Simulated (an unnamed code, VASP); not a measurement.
## Two plane-wave programs on GaAs

INCAR

```
ALGO = Normal ; EDIFF = 1E-6
EDIFFG = -0.005 ; ENCUT = 600
GGA = PE ; IBRION = 2
ISIF = 3 ; ISMEAR = -1
LASPH = T ; LCHARG = F
LREAL = F ; LWAVE = F
NELM = 60 ; NSW = 60
PREC = Accurate ; SIGMA = 0.05
```

File KPOINTS:

```
k-points
0
Gamma
  8 8 4
```

POSCAR

```
GaAs
1.0
    3.9935904432      0.0000000000      0.0000000000
   -1.9967952216      3.4585507761      0.0000000000
    0.0000000000      0.0000000000      6.5861091900
As Ga
2 2
Direct
    0.6666666667      0.3333333333      0.8740159000
    0.3333333333      0.6666666667      0.3740159000
    0.6666666667      0.3333333333      0.4999841000
    0.3333333333      0.6666666667      0.9999841000
```

input.yaml

```yaml
crystal:
  lattice:
    - [3.9935904432, 0.0, 0.0]
    - [-1.9967952216, 3.4585507761, 0.0]
    - [0.0, 0.0, 6.58610919]
  atoms:
    - { symbol: As, position: [0.6666666667, 0.3333333333, 0.8740159] }
    - { symbol: As, position: [0.3333333333, 0.6666666667, 0.3740159] }
    - { symbol: Ga, position: [0.6666666667, 0.3333333333, 0.4999841] }
    - { symbol: Ga, position: [0.3333333333, 0.6666666667, 0.9999841] }
hamiltonian:
  xc: pbe
  pseudopotentials: { kind: paw }
kpoints:
  mp_grid: { grid: [8, 8, 4] }
scf:
  occupations: { method: fermi_dirac, width: 0.05 }
output:
  forces: true
  stress: true
  write_density: true
  write_potential: true
  elf: true
  volumetric_format: npy
relax:
  f_tol: 0.01
  max_steps: 40
  cell: { stress_tol: 0.05 }
```

Measurements of this composition are mostly on another form, of space group No. 216.

Alike in both runs: task relaxation of cell and atoms; functional PBE; k mesh 8 × 8 × 4; occupations fermi-dirac, width 0.05 eV; no spin polarisation.

```csv
,VASP,unnamed code
version,VASP 6.6.1,unnamed code
potentials or method,"VASP PAW PBE potentials, release 64 (As, Ga_d)",unnamed-code PAW
plane-wave cutoff (eV),600,420
valence electrons in the cell,36,56
```

VASP gave:

* gap on the k mesh at the Fermi level, each at its own relaxed structure (eV): 0.16
* relaxed volume (Å³/atom): 23.76
* relaxed cell length with the largest relative difference (Å): 6.680
* energy change over the relaxation (meV/atom): -9

Problem. Which values does the unnamed code return?

Solution. gap on the k mesh at the Fermi level, each at its own relaxed structure (eV): 0.18; relaxed volume (Å³/atom): 23.69; relaxed cell length with the largest relative difference (Å): 6.672; energy change over the relaxation (meV/atom): -8.

The two sets of potentials don't hold the same shells in valence.

Caveats: the plane-wave basis is chosen anew once the cell has moved, so the energies of steps on either side of that aren't comparable (unnamed code). A hybrid or GW would open this gap; PBE tends to underestimate it.

Run times:

- unnamed code: 35 s of wall time on 2 threads of an Intel Xeon at 2.5 GHz (Skylake/Cascade Lake), started by `dft run input.yaml --threads 2 --pin off --max-ram 5632MiB --backend cpu --events-out ev --progress --plain --runs-dir out`.

Each time is that of a single run on a shared host, so it is rough. The unnamed code's time covers its whole relaxation, of 4 steps. The unnamed code was a development build. These times show the scale of the cost.
